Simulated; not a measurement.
The system is HgTe.

```
Hg Te
1.0
     4.65544    0.00000    0.00000
    -2.32772    4.03173    0.00000
     0.00000    0.00000   10.42319
Hg Te
3 3
Direct
  0.68386 0.00000 0.33333
  0.00000 0.68386 0.66667
  0.31614 0.31614 0.00000
  0.51443 0.00000 0.83333
  0.00000 0.51443 0.16667
  0.48557 0.48557 0.50000
```

Measurements of this composition are mostly on another form, of space group No. 216.

Base run:

```yaml
Program: an electronic-structure code
Functional: r2SCAN
Potentials_or_basis: built-in PAW
Cutoff: 500 eV
Density_cutoff: 2000 eV
k_mesh: 7 × 7 × 3
Occupations: fermi-dirac, width 0.05 eV
Spin: no spin polarisation
```

Its results: band gap on the k mesh 0.90 eV, indirect (least direct gap 1.05 eV); largest force 0.032 eV/Å.

Problem. After a change of settings the same cell gave: band gap on the k mesh 1.17 eV, indirect (least direct gap 1.37 eV); largest force 0.151 eV/Å. Which change was it?
A. k mesh from 7 × 7 × 3 to 6 × 6 × 4; occupations from fermi-dirac, width 0.05 eV to fixed; potential files from those of the base run to others of the same set
B. functional from r2SCAN to LDA; cutoff from 500 eV to 420 eV; density cutoff from 2000 eV to 1680 eV
C. functional from r2SCAN to HSE06; cutoff from 500 eV to 420 eV; density cutoff from 2000 eV to 1680 eV; k mesh from 7 × 7 × 3 to 4 × 4 × 2
D. functional from r2SCAN to PBEsol; cutoff from 500 eV to 420 eV; density cutoff from 2000 eV to 1680 eV

Solution. C.

Caveats: spin-orbit coupling is left out, which moves the levels of the heavy elements; the PAW data sets come from PBE, with cores solved anew for the run's functional, which leaves a small shift of forces and pressure.

Not every run made on this cell is shown here.

Wall-clock times with 6 atoms in the input: PBEsol band structure, 64 s on one thread; HSE06 band structure, 82 s on one NVIDIA H100 GPU, with 2 threads; r2SCAN band structure (2 runs), 22 s to 3 min each on 1 to 2 threads; LDA band structure, 1.9 min on one thread. They ran on 1 to 2 threads of AMD EPYC 7R13 (Zen 3) or Intel Xeon at 2.3 GHz, plus one NVIDIA H100 GPU for one of the runs. This isn't a like-for-like benchmark. The hosts were shared, and the program was a development build.
